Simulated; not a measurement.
## Ge: atomic charges with r2SCAN

**Experimental background.**

From “Electronic and optical properties of SixGe1-x-ySny alloys lattice-matched to Ge”, 2021, arxiv:2109.02782, for a bulk crystal of Ge at 300 K: band gap 0.807 eV (direct).

Crystal: Ge.

```
Ge
1.0
     0.00000    2.82891    2.82891
     2.82891    0.00000    2.82891
     2.82891    2.82891    0.00000
Ge
2
Direct
  0.75000 0.75000 0.75000
  0.50000 0.50000 0.50000
```

```json
{
  "Program": "unnamed code",
  "Task": "atomic charges",
  "Functional": "r2SCAN",
  "Potentials or basis": "all-electron LAPW, scalar-relativistic",
  "Cutoff": "316 eV (chosen from the basis error)",
  "Basis error allowed": "0.001 eV/atom",
  "k mesh": "8 × 8 × 8",
  "Occupations": "gaussian, width 0.05 eV",
  "Spin": "no spin polarisation"
}
```

```json
{
  "Pressure": "0.7 GPa",
  "Band gap on the k mesh": "0.45 eV, direct"
}
```

Levels at points of the mesh, in eV from the valence-band top:
| k point | band 20 | band 21 | band 22 | band 23 | band 24 | band 25 |
| --- | --- | --- | --- | --- | --- | --- |
| (0.00, 0.00, 0.00) | 0.00 | 0.00 | 0.00 | 0.45 | 2.72 | 2.72 |
| (0.00, 0.00, -0.50) | -7.86 | -1.48 | -1.48 | 0.47 | 4.00 | 4.00 |
| (0.00, -0.50, -0.50) | -9.21 | -3.22 | -3.22 | 0.98 | 0.98 | 10.12 |

Wall time 20 s on 1 thread of Arm Neoverse N1, with other jobs on the host, peak memory 0.34 GiB.

Measured gap of Ge: 0.807 eV (direct; 300 K; “Electronic and optical properties of SixGe1-x-ySny alloys lattice-matched to Ge”, 2021, arxiv:2109.02782). This calculation gives 0.45 eV (-0.36 eV). 3 values of this kind are on record (0.666 to 0.807 eV); this one was drawn at random among those near their median. Spin-orbit coupling on Ge is left out. The value is that of r2SCAN on a finite k mesh, which can miss the band edges, without temperature or zero-point motion.
